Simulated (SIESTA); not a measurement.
BaHCl:

```xyz
6
Lattice="4.4080 0.0000 0.0000 0.0000 4.4080 0.0000 0.0000 0.0000 7.2020" Properties=species:S:1:pos:R:3 pbc="T T T"
Ba    2.2040    0.0000    5.6536
Ba    0.0000    2.2040    1.5484
Cl    2.2040    0.0000    2.5207
Cl    0.0000    2.2040    4.6813
H     2.2040    2.2040    0.0000
H     0.0000    0.0000    0.0000
```

Base run:

```yaml
Program: SIESTA 5.4.2
Functional: PBEsol
Potentials_or_basis: PseudoDojo 0.4 standard (PBEsol files)
Basis: DZP (energy shift 0.003 Ry; two zetas on semicore shells; d shell added on Ba)
Grid_cutoff: 800 Ry
Energy_shift: 0.003 Ry
k_mesh: 6 × 6 × 4
Occupations: fermi-dirac, width 0.05 eV
Spin: no spin polarisation
```

Its results: band gap on the k mesh 3.26 eV, direct; pressure -1.1 GPa; largest force 0.266 eV/Å.

Problem. The run is repeated on the same cell with these changes: functional from PBEsol to LDA; potentials or basis from PseudoDojo 0.4 standard (PBEsol files) to PseudoDojo 0.4 standard (LDA files). What comes out?

Solution. Band gap on the k mesh 3.16 eV, direct; pressure -2.6 GPa; largest force 0.200 eV/Å.

Caveats: this set's barium file shifts pressures by up to 1 GPa against other sets; spin-orbit coupling is left out, which moves the levels of the heavy elements; the basis of atomic orbitals isn't converged, which shifts pressures, moduli and gaps.

Not every run made on this cell is shown here.

Wall time of the runs with 6 atoms in the input: LDA band structure, 70 s; PBEsol band structure, 80 s. They ran on one thread of Arm Neoverse V2. Launch command: `siesta BaHCl.fdf > BaHCl.out 2>&1`. This isn't a like-for-like benchmark. The hosts were shared with other jobs, which can slow a run.
